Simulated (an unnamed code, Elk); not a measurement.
# Changing the Hamiltonian for ZrO$_{2}$

```yaml
crystal:
  lattice:
    - [3.59610, 0.00000, 0.00000]
    - [0.00000, 3.59610, 0.00000]
    - [0.00000, 0.00000, 5.17700]
  atoms:
    - { symbol: Zr, position: [0.00000, 0.00000, 0.00000] }
    - { symbol: Zr, position: [0.50000, 0.50000, 0.50000] }
    - { symbol: O, position: [0.00000, 0.50000, 0.20300] }
    - { symbol: O, position: [0.00000, 0.50000, 0.70300] }
    - { symbol: O, position: [0.50000, 0.00000, 0.29700] }
    - { symbol: O, position: [0.50000, 0.00000, 0.79700] }
```

Atoms are numbered in the order listed.

The cell comes from COD entry 2300612, which wasn't checked; take it as a given geometry.

All numbers below come from DFT, PBE, all-electron APW+lo, Dirac cores, scalar-relativistic bands in Elk 11.2.3 with local patches.

The runs use a Γ-centred 6×6×4 k mesh, Fermi–Dirac smearing of 0.0136 eV, R·Kmax = 7.5 on the mean sphere radius, lmax = 10, no spin polarisation; the unnamed code's LAPW agrees with Elk's plain run of this crystal within 0.15 eV in the gap (where the two part, Elk's levels and gaps are left out).

Sphere radii are held at Zr 2.13, O 1.47 bohr in all runs.

```tsv
run	gap on the k mesh (eV)	sphere charge Zr1 (e)	sphere charge O3 (e)
base (PBE)	4.03	36.654	6.812
spin-orbit coupling on	4.03	36.654	6.812
TB-mBJ exchange potential	?	36.618	?
```

(1) Fill in "gap on the k mesh (eV)" for the row "TB-mBJ exchange potential".

(2) Give the missing entry: row "TB-mBJ exchange potential", column "sphere charge O3 (e)".

## Answers

(1) 5.03.

(2) 6.931.

Wall-clock times with 6 atoms in the input: unnamed code, 33 s on 2 threads of Intel Xeon 6975P-C (Granite Rapids). Time covers all that its run computed. The hosts were shared, and the unnamed code was a development build.
